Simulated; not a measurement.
## Structures of Al$_{2}$O$_{3}$: which is lowest?

Plane-wave DFT with scalar-relativistic PAW potentials, cutoff 500 eV, Γ-centred meshes chosen by cell and gap, Gaussian smearing with energies taken to zero width. Every cell was relaxed (cell and atoms) in a run of its own, within the symmetry of its start. Functional: r2SCAN.

Relaxed structures (starts from databases or built by putting these elements on another compound's sites):
A. R3m, 5 atoms in the computed cell, a = 3.003 Å, c = 17.340 Å; sites (symmetry × multiplicity) Al 3m × 3 + 3m × 3, O 3m × 3 + 3m × 3 + 3m × 3; start: database
B. P-3m1, 5 atoms in the computed cell, a = 2.864 Å, c = 6.839 Å; sites (symmetry × multiplicity) Al 3m. × 2, O -3m. × 1 + 3m. × 2; start: built
C. R-3c, 10 atoms in the computed cell, a = 4.759 Å, c = 12.995 Å; sites (symmetry × multiplicity) Al 3. × 12, O .2 × 18; start: database

Question: Rank them by energy. Could pressure change the order?

Answer:
| structure | group | E − E(lowest) (meV/atom) | V (Å³/atom) | gap on mesh (eV) |
| --- | --- | --- | --- | --- |
| C | R-3c | 0.0 | 8.50 | 7.14 |
| A | R3m | 106 | 9.03 | 5.07 |
| B | P-3m1 | 224 | 9.72 | 5.66 |

C is lowest, 106 meV/atom under A. The lowest is also the densest of these, so pressure wouldn't bring one of the others in at first order. Other structures may lie lower than all of these, and vibrations aren't counted.

Cost: 3 timed runs behind this (r2SCAN cell relaxation; inputs of 5 to 10 atoms) took 14 s to 4.1 min of wall time each, on 1 to 2 threads of various Arm Neoverse and Intel Xeon processors. Launch command of the longest: `dft run input.yaml --threads 1 --pin off --max-ram 2560MiB --backend cpu --events-out ev --progress --plain --runs-dir out`. The hosts were shared, so the times are rough. The program was a development build.
